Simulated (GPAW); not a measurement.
# HgTe (Coloradoite) (F-43m) in GPAW: notebook, part 2 of 3

GPAW 26.7.0. The steps go on from the part before.

## Step 4: Equation of state, RPBE

Contents of run.py:

```python
from ase.eos import EquationOfState
from ase.io import Trajectory, read
from ase.units import GPa
from gpaw import GPAW, PW

atoms = read('HgTe.cif')

traj = Trajectory('eos.traj', 'w')
volumes, energies = [], []
for x in [0.94, 0.96, 0.98, 1.0, 1.02, 1.04, 1.06]:
    a = atoms.copy()
    a.set_cell(atoms.cell * x**(1 / 3), scale_atoms=True)
    calc = GPAW(mode=PW(600),
                xc='RPBE',
                kpts={'size': (6, 6, 6), 'gamma': True},
                occupations={'name': 'fermi-dirac', 'width': 0.05},
                nbands=18,
                convergence={'density': 1e-05, 'energy': 1e-05},
                maxiter=150,
                txt=f'eos-{x:.2f}.txt')
    a.calc = calc
    energies.append(a.get_potential_energy(force_consistent=True))
    volumes.append(a.get_volume())
    p = -a.get_stress()[:3].mean() / GPa
    calc.write(f'eos-{x:.2f}.gpw')
    traj.write(a)
    print(f'{x:.2f} {volumes[-1]:10.4f} A^3 {energies[-1]:14.6f} eV {p:9.3f} GPa', flush=True)

v0, e0, B = EquationOfState(volumes, energies, eos='birchmurnaghan').fit()
print(f'V0 = {v0:.4f} A^3, E0 = {e0:.6f} eV, B0 = {B / GPa:.2f} GPa')
```

Contents of HgTe.cif:

```cif
data_HgTe
_cell_length_a 4.54598950
_cell_length_b 4.54598950
_cell_length_c 4.54598950
_cell_angle_alpha 60.00000000
_cell_angle_beta 60.00000000
_cell_angle_gamma 60.00000000
_space_group_name_H-M_alt 'P1'
_space_group_name_Hall 'P 1'
_space_group_IT_number 1
loop_
_space_group_symop_operation_xyz
'x,y,z'
loop_
_atom_site_label
_atom_site_type_symbol
_atom_site_symmetry_multiplicity
_atom_site_Wyckoff_symbol
_atom_site_fract_x
_atom_site_fract_y
_atom_site_fract_z
_atom_site_occupancy
Hg1 Hg 1 a 0.0000000000 0.0000000000 0.0000000000 1
Te1 Te 1 a 0.7500000000 0.7500000000 0.7500000000 1
```

Potentials or basis: the program's PAW data sets (release 1.2.1) made for this functional, pw.

On the command line:

```sh
OMP_NUM_THREADS=1 python run.py
```

Standard output:

```text
__  _  _
 | _ |_)|_||  |
 |__||  | ||/\| - 26.7.0

Input parameters:
  mode=PW(ecut=600.0),
  convergence={'density': 1e-05, 'energy': 1e-05},
  kpts=MonkhorstPack(size=(6, 6, 6), gamma=True),
  maxiter=150,
  nbands=18,
  occupations=Occupations(name='fermi-dirac', width=0.05),
  xc=XC(name='RPBE')

Diagonalizing LCAO Hamiltonian
Converting LCAO to pw mode

                          Te

       Hg

Atoms  # Å, Bohr magnetons
|   | symbol |        x |        y |        z |    initial magnetic moments |
|---|--------|----------|----------|----------|-----------------------------|
| 0 |     Hg | 0.000000 | 0.000000 | 0.000000 | ( 0.0000,  0.0000,  0.0000) |
| 1 |     Te | 6.679782 | 3.856574 | 2.727010 | ( 0.0000,  0.0000,  0.0000) |

Unit cell  # Å
| periodic |        x |        y |        z |  lengths |    angles |
|----------|----------|----------|----------|----------|-----------|
|      yes | 4.453188 | 0.000000 | 0.000000 | 4.453188 | 60.000000 |
|      yes | 2.226594 | 3.856574 | 0.000000 | 4.453188 | 60.000000 |
|      yes | 2.226594 | 1.285525 | 3.636013 | 4.453188 | 60.000000 |

Number of symmetries: 24
Symmetry operations  # r_c * U_cc + t_c -> r_c
|    | kind |            matrix            |
|----|------|------------------------------|
|  0 |  E   |  1, 0, 0,  0, 1, 0,  0, 0, 1 |
|  1 |  σ   |  1, 0, 0,  0, 0, 1,  0, 1, 0 |
|  2 |  σ   |  1, 0,-1,  0, 1,-1,  0, 0,-1 |
|  3 |  C3  |  1, 0,-1,  0, 0,-1,  0, 1,-1 |
|  4 |  C3  |  1,-1, 0,  0,-1, 1,  0,-1, 0 |
|  5 |  σ   |  1,-1, 0,  0,-1, 0,  0,-1, 1 |
|  6 |  σ   |  0, 1, 0,  1, 0, 0,  0, 0, 1 |
|  7 |  C3  |  0, 1, 0,  0, 0, 1,  1, 0, 0 |
|  8 |  C2  |  0, 1,-1,  1, 0,-1,  0, 0,-1 |
|  9 |  S4  |  0, 1,-1,  0, 0,-1,  1, 0,-1 |
| 10 |  C3  |  0, 0, 1,  1, 0, 0,  0, 1, 0 |
| 11 |  σ   |  0, 0, 1,  0, 1, 0,  1, 0, 0 |
| 12 |  S4  |  0, 0,-1,  1, 0,-1,  0, 1,-1 |
| 13 |  C3  |  0, 0,-1,  0, 1,-1,  1, 0,-1 |
| 14 |  S4  |  0,-1, 1,  1,-1, 0,  0,-1, 0 |
| 15 |  C2  |  0,-1, 1,  0,-1, 0,  1,-1, 0 |
| 16 |  C3  |  0,-1, 0,  1,-1, 0,  0,-1, 1 |
| 17 |  S4  |  0,-1, 0,  0,-1, 1,  1,-1, 0 |
| 18 |  S4  | -1, 1, 0, -1, 0, 1, -1, 0, 0 |
| 19 |  C3  | -1, 1, 0, -1, 0, 0, -1, 0, 1 |
| 20 |  C3  | -1, 0, 1, -1, 1, 0, -1, 0, 0 |
| 21 |  S4  | -1, 0, 1, -1, 0, 0, -1, 1, 0 |
| 22 |  σ   | -1, 0, 0, -1, 1, 0, -1, 0, 1 |
| 23 |  C2  | -1, 0, 0, -1, 0, 1, -1, 1, 0 |

BZ-sampling:
  Number of BZ points: 216
  Number of IBZ points: 16

  Monkhorst-Pack size: [6, 6, 6]
  Monkhorst-Pack shift: [0.08333333333333333, 0.08333333333333333, 0.08333333333333333]

K-points  # in reciprocal-cell coordinates
|     |                                coordinates |     weight |
|-----|--------------------------------------------|------------|
|   0 | (  0.00000000,   0.00000000,   0.00000000) | 0.00462963 |
|   1 | (  0.16666667,   0.16666667,   0.00000000) | 0.02777778 |
|   2 | (  0.16666667,   0.16666667,   0.16666667) | 0.03703704 |
|   3 | (  0.33333333,   0.16666667,   0.16666667) | 0.05555556 |
|   4 | (  0.33333333,   0.33333333,  -0.33333333) | 0.05555556 |
|   5 | (  0.33333333,   0.33333333,   0.00000000) | 0.02777778 |
|   6 | (  0.33333333,   0.33333333,   0.16666667) | 0.11111111 |
|   7 | (  0.33333333,   0.33333333,   0.33333333) | 0.03703704 |
|   8 | (  0.50000000,   0.33333333,  -0.33333333) | 0.11111111 |
|   9 | (  0.50000000,   0.33333333,  -0.16666667) | 0.05555556 |
| ... |                                            |            |
|  15 | (  0.50000000,   0.50000000,   0.50000000) | 0.01851852 |

Plane wave coefficients: 2100
Cutoff: 600.0 eV

Spin-components: 1 (collinear spins)
Bands:           18
Projectors:      11
Spin-degeneracy: 2
Datatype:        complex128

Parallelization:
  kpt:    1
  domain: 1
  band:   1

Density:
  Valence electrons: 24.0
  Components: 1
  Grid points: [27 27 27]
  Charge: 0.0  # |e|

Potential:
  Grid points: [27 27 27]

species:
  Hg:
    name:    Mercury
    Z:       80.0
    valence: 18
    core:    62
    charge:  0.0  # [|e|]
    compensation charges:
      type: gauss
      rc: 0.41  # [Å]
      lmax: 2
    cutoffs:
      filter: 2.17  # [Å]
      core: 2.06  # [Å]
    projectors
    | kind |    occ | energy [eV] | rcut [Å] |
    |------|--------|-------------|----------|
    |   6s |  2.000 |      -6.675 |    1.307 |
    |   5p |  6.000 |     -66.504 |    1.291 |
    |   6p |  0.000 |      -1.053 |    1.291 |
    |   5d | 10.000 |      -9.841 |    1.302 |
    |    s |        |      20.536 |    1.307 |
    |    d |        |      17.370 |    1.302 |

    Using partial waves for Hg as LCAO basis

  Te:
    name:    Tellurium
    Z:       52.0
    valence: 6
    core:    46
    charge:  0.0  # [|e|]
    compensation charges:
      type: gauss
      rc: 0.36  # [Å]
      lmax: 2
    cutoffs:
      filter: 2.09  # [Å]
      core: 3.17  # [Å]
    projectors
    | kind |    occ | energy [eV] | rcut [Å] |
    |------|--------|-------------|----------|
    |   5s |  2.000 |     -15.026 |    1.180 |
    |   5p |  4.000 |      -5.917 |    1.196 |
    |    s |        |      12.185 |    1.180 |
    |    p |        |      21.294 |    1.196 |
    |    d |        |       0.000 |    1.238 |

    Using partial waves for Te as LCAO basis

Reference energy: -717970.637756  # eV

eigensolver:
  PPCG
  Converge bands: occupied
  niter=2

density mixing:
  MSR1-Mixer
  Pratt-step length: 0.05
  Maximum mixing coefficient: 0.75
  Old densities: 10
  SVD Regularization: 0.005
  Good broyden scale: 1.0
  Trust region scale: 1.0
  Backstep threshold: 4.0
  History deletion threshold: 6.0
  Fourier metric: weight=20.0, sigma=0.015

occupation numbers:
  Fermi-Dirac:
    width: 0.0500  # eV

poisson solver:
  ecut: 4800.0  # eV

xc functional:
  name: RPBE with 2 nearest neighbor stencil

convergence criteria:
- Maximum integral of absolute [dens]ity change: 1e-05 electrons / valence electron
- Maximum [total energy] change in last 3 cyles: 1e-05 eV / valence electron
- Maximum integral of absolute [eigenst]ate change: 4e-08 eV^2 / valence electron
maximum number of iterations: 150

SCF iterations
|iter     | |      energy | eigst |  dens |
|---------|-|-------------|-------|-------|
|iter:   1| |   -3.560099 | -0.03 |       |
|iter:   2| |   -3.519886 | -2.03 | -1.41 |
|iter:   3| |   -3.413093 | -1.91 | -1.46 |
|iter:   4| |   -3.428780 | -2.60 | -1.87 |
|iter:   5| |   -3.438128 | -2.83 | -2.19 |
|iter:   6| |   -3.438697 | -4.13 | -3.18 |
|iter:   7| |   -3.438815 | -4.65 | -3.65 |
|iter:   8| |   -3.438817c| -6.16 | -4.15 |
|iter:   9| |   -3.438817c| -6.74 | -4.85 |
|iter:  10| |   -3.438817c| -7.33 | -5.26c|
|iter:  11| |   -3.438817c| -7.80c| -5.77c|

Converged in 11 steps
Energy contributions relative to reference atoms: (reference = -717970.637756)

Energy contributions:
  Kinetic:          40.899321
  Coulomb:         -34.130341
  Zero:             -1.993590
  External:          0.000000
  Xc:               -8.213747
  Entropy:          -0.000920
  Spinorbit:         0.000000
  ----------------------------
  Free energy:      -3.439277
  Extrapolated:     -3.438817

dipole moment: (-23.933344, -13.817923, -9.770747)  # |e|*Ang

Fermi level: 5.633
Eigenvalues  # (at kpt = [0.000, 0.000, 0.000])
| band index |      eig [eV] | occ [0-2] |
|------------|---------------|-----------|
|          0 |       -58.252 |     2.000 |
|        ... |               |           |
|          5 |        -2.359 |     2.000 |
|          6 |        -2.359 |     2.000 |
|          7 |        -1.761 |     2.000 |
|          8 |        -1.761 |     2.000 |
|          9 |         5.303 |     1.997 |
|         10 |         5.597 |     1.340 |
|         11 |         5.597 |     1.340 |
|         12 |         5.597 |     1.340 |
|         13 |         9.747 |     0.000 |
|         14 |         9.747 |     0.000 |
|         15 |         9.747 |     0.000 |
|         16 |        12.366 |     0.000 |
|         17 |        15.421 |     0.000 |

No gap
No difference between direct/indirect transitions

Stress tensor  # eV/Ang^3
|         x |         y |         z |
|-----------|-----------|-----------|
| -0.065705 |  0.000000 | -0.000000 |
|  0.000000 | -0.065705 |  0.000000 |
| -0.000000 | -0.000000 | -0.065705 |

# Writing to eos-0.94.gpw (mode='')
```

What came out:

```yaml
Equilibrium_volume: "38.57 Å³/atom (rough: see the caveat)"
Bulk_modulus: 29 GPa (rough)
```

Energy against volume, from the lowest point:
| volume (Å³/atom) | energy (meV/atom) |
| --- | --- |
| 31.223 | 162.99 |
| 31.887 | 122.56 |
| 32.551 | 88.21 |
| 33.215 | 59.31 |
| 33.880 | 35.31 |
| 34.544 | 15.68 |
| 35.208 | 0.00 |

Caveat: the minimum lies near or beyond the end of the volumes run. The run has no spin-orbit coupling, so splittings on Hg, Te are missing.

## Step 5: Equation of state, OLYP+D3(BJ)

run.py: that of step 4 with these lines changed.

```diff
@@ -1 +1,2 @@
+from ase.calculators.mixing import SumCalculator
 from ase.eos import EquationOfState
@@ -3,3 +4,6 @@
 from ase.units import GPa
-from gpaw import GPAW, PW
+from dftd3.ase import DFTD3
+from gpaw import GPAW, PW, setup_paths
+
+setup_paths.insert(0, '.')
 
@@ -13,3 +17,3 @@
     calc = GPAW(mode=PW(600),
-                xc='RPBE',
+                xc='GGA_X_OPTX+GGA_C_LYP',
                 kpts={'size': (6, 6, 6), 'gamma': True},
@@ -18,6 +22,7 @@
                 convergence={'density': 1e-05, 'energy': 1e-05},
+                eigensolver='davidson',
                 maxiter=150,
                 txt=f'eos-{x:.2f}.txt')
-    a.calc = calc
-    energies.append(a.get_potential_energy(force_consistent=True))
+    a.calc = SumCalculator([calc, DFTD3(method='olyp', damping='d3bj')])
+    energies.append(a.get_potential_energy())
     volumes.append(a.get_volume())
```

HgTe.cif is that of step 4.

Potentials or basis: PAW data sets generated in the run's folder for this functional, pw.

On the command line:

```sh
gpaw-setup -f GGA_X_OPTX+GGA_C_LYP Hg Te
OMP_NUM_THREADS=1 python run.py
```

Standard output:

```text
__  _  _
 | _ |_)|_||  |
 |__||  | ||/\| - 26.7.0

Input parameters:
  mode=PW(ecut=600.0),
  convergence={'density': 1e-05, 'energy': 1e-05},
  eigensolver=Davidson(niter=2),
  kpts=MonkhorstPack(size=(6, 6, 6), gamma=True),
  maxiter=150,
  nbands=18,
  occupations=Occupations(name='fermi-dirac', width=0.05),
  xc=XC(name='GGA_X_OPTX+GGA_C_LYP')

Diagonalizing LCAO Hamiltonian
Converting LCAO to pw mode

                          Te

       Hg

Atoms  # Å, Bohr magnetons
|   | symbol |        x |        y |        z |    initial magnetic moments |
|---|--------|----------|----------|----------|-----------------------------|
| 0 |     Hg | 0.000000 | 0.000000 | 0.000000 | ( 0.0000,  0.0000,  0.0000) |
| 1 |     Te | 6.679782 | 3.856574 | 2.727010 | ( 0.0000,  0.0000,  0.0000) |

Unit cell  # Å
| periodic |        x |        y |        z |  lengths |    angles |
|----------|----------|----------|----------|----------|-----------|
|      yes | 4.453188 | 0.000000 | 0.000000 | 4.453188 | 60.000000 |
|      yes | 2.226594 | 3.856574 | 0.000000 | 4.453188 | 60.000000 |
|      yes | 2.226594 | 1.285525 | 3.636013 | 4.453188 | 60.000000 |

Number of symmetries: 24
Symmetry operations  # r_c * U_cc + t_c -> r_c
|    | kind |            matrix            |
|----|------|------------------------------|
|  0 |  E   |  1, 0, 0,  0, 1, 0,  0, 0, 1 |
|  1 |  σ   |  1, 0, 0,  0, 0, 1,  0, 1, 0 |
|  2 |  σ   |  1, 0,-1,  0, 1,-1,  0, 0,-1 |
|  3 |  C3  |  1, 0,-1,  0, 0,-1,  0, 1,-1 |
|  4 |  C3  |  1,-1, 0,  0,-1, 1,  0,-1, 0 |
|  5 |  σ   |  1,-1, 0,  0,-1, 0,  0,-1, 1 |
|  6 |  σ   |  0, 1, 0,  1, 0, 0,  0, 0, 1 |
|  7 |  C3  |  0, 1, 0,  0, 0, 1,  1, 0, 0 |
|  8 |  C2  |  0, 1,-1,  1, 0,-1,  0, 0,-1 |
|  9 |  S4  |  0, 1,-1,  0, 0,-1,  1, 0,-1 |
| 10 |  C3  |  0, 0, 1,  1, 0, 0,  0, 1, 0 |
| 11 |  σ   |  0, 0, 1,  0, 1, 0,  1, 0, 0 |
| 12 |  S4  |  0, 0,-1,  1, 0,-1,  0, 1,-1 |
| 13 |  C3  |  0, 0,-1,  0, 1,-1,  1, 0,-1 |
| 14 |  S4  |  0,-1, 1,  1,-1, 0,  0,-1, 0 |
| 15 |  C2  |  0,-1, 1,  0,-1, 0,  1,-1, 0 |
| 16 |  C3  |  0,-1, 0,  1,-1, 0,  0,-1, 1 |
| 17 |  S4  |  0,-1, 0,  0,-1, 1,  1,-1, 0 |
| 18 |  S4  | -1, 1, 0, -1, 0, 1, -1, 0, 0 |
| 19 |  C3  | -1, 1, 0, -1, 0, 0, -1, 0, 1 |
| 20 |  C3  | -1, 0, 1, -1, 1, 0, -1, 0, 0 |
| 21 |  S4  | -1, 0, 1, -1, 0, 0, -1, 1, 0 |
| 22 |  σ   | -1, 0, 0, -1, 1, 0, -1, 0, 1 |
| 23 |  C2  | -1, 0, 0, -1, 0, 1, -1, 1, 0 |

BZ-sampling:
  Number of BZ points: 216
  Number of IBZ points: 16
[... 80 lines left out ...]
      filter: 2.09  # [Å]
      core: 3.17  # [Å]
    projectors
    | kind |    occ | energy [eV] | rcut [Å] |
    |------|--------|-------------|----------|
    |   5s |  2.000 |     -14.941 |    1.180 |
    |   5p |  4.000 |      -5.780 |    1.196 |
    |    s |        |      12.270 |    1.180 |
    |    p |        |      21.432 |    1.196 |
    |    d |        |       0.000 |    1.238 |

    Using partial waves for Te as LCAO basis

Reference energy: -718205.032548  # eV

eigensolver:
  Davidson
  Converge bands: occupied
  niter=2

density mixing:
  MSR1-Mixer
  Pratt-step length: 0.05
  Maximum mixing coefficient: 0.75
  Old densities: 10
  SVD Regularization: 0.005
  Good broyden scale: 1.0
  Trust region scale: 1.0
  Backstep threshold: 4.0
  History deletion threshold: 6.0
  Fourier metric: weight=20.0, sigma=0.015

occupation numbers:
  Fermi-Dirac:
    width: 0.0500  # eV

poisson solver:
  ecut: 4800.0  # eV

xc functional:
  name: GGA_X_OPTX+GGA_C_LYP with 2 nearest neighbor stencil

convergence criteria:
- Maximum integral of absolute [dens]ity change: 1e-05 electrons / valence electron
- Maximum [total energy] change in last 3 cyles: 1e-05 eV / valence electron
- Maximum integral of absolute [eigenst]ate change: 4e-08 eV^2 / valence electron
maximum number of iterations: 150

SCF iterations
|iter     | |      energy | eigst |  dens |
|---------|-|-------------|-------|-------|
|iter:   1| |   -2.882367 | +0.01 |       |
|iter:   2| |   -2.859550 | -1.11 | -1.40 |
|iter:   3| |   -2.803808 | -1.39 | -1.43 |
|iter:   4| |   -2.789368 | -2.24 | -1.84 |
|iter:   5| |   -2.801414 | -2.45 | -2.12 |
|iter:   6| |   -2.803424 | -2.96 | -2.89 |
|iter:   7| |   -2.804007 | -3.40 | -3.49 |
|iter:   8| |   -2.804124 | -3.92 | -3.96 |
|iter:   9| |   -2.804149c| -4.64 | -4.58 |
|iter:  10| |   -2.804153c| -5.26 | -4.85 |
|iter:  11| |   -2.804153c| -6.07 | -5.46c|
|iter:  12| |   -2.804153c| -6.56 | -5.74c|
|iter:  13| |   -2.804153c| -7.26 | -5.82c|
|iter:  14| |   -2.804153c| -7.72c| -6.19c|

Converged in 14 steps
Energy contributions relative to reference atoms: (reference = -718205.032548)

Energy contributions:
  Kinetic:          39.639989
  Coulomb:         -32.738499
  Zero:             -1.976253
  External:          0.000000
  Xc:               -7.728906
  Entropy:          -0.000969
  Spinorbit:         0.000000
  ----------------------------
  Free energy:      -2.804638
  Extrapolated:     -2.804153

dipole moment: (-23.772589, -13.725111, -9.705119)  # |e|*Ang

Fermi level: 5.663
Eigenvalues  # (at kpt = [0.000, 0.000, 0.000])
| band index |      eig [eV] | occ [0-2] |
|------------|---------------|-----------|
|          0 |       -58.493 |     2.000 |
|        ... |               |           |
|          5 |        -2.422 |     2.000 |
|          6 |        -2.422 |     2.000 |
|          7 |        -1.852 |     2.000 |
|          8 |        -1.852 |     2.000 |
|          9 |         5.483 |     1.947 |
|         10 |         5.625 |     1.358 |
|         11 |         5.625 |     1.358 |
|         12 |         5.625 |     1.358 |
|         13 |         9.922 |     0.000 |
|         14 |         9.922 |     0.000 |
|         15 |         9.922 |     0.000 |
|         16 |        12.995 |     0.000 |
|         17 |        15.762 |     0.000 |

No gap
No difference between direct/indirect transitions

Stress tensor  # eV/Ang^3
|         x |         y |         z |
|-----------|-----------|-----------|
| -0.062665 |  0.000000 |  0.000000 |
|  0.000000 | -0.062665 |  0.000000 |
| -0.000000 | -0.000000 | -0.062665 |

# Writing to eos-0.94.gpw (mode='')
```

Hardware: 1 thread of Arm Neoverse V1, shared host.

What came out:

- Equilibrium volume: 33.30 Å³/atom
- Bulk modulus: 42 GPa
- Pressure derivative of the bulk modulus: 5.4

Energy against volume, from the lowest point:
| volume (Å³/atom) | energy (meV/atom) |
| --- | --- |
| 31.223 | 19.32 |
| 31.887 | 8.52 |
| 32.551 | 2.25 |
| 33.215 | 0.00 |
| 33.880 | 1.25 |
| 34.544 | 5.60 |
| 35.208 | 12.69 |

The run has no spin-orbit coupling, so splittings on Hg, Te are missing.

[end of part 2 of 3]
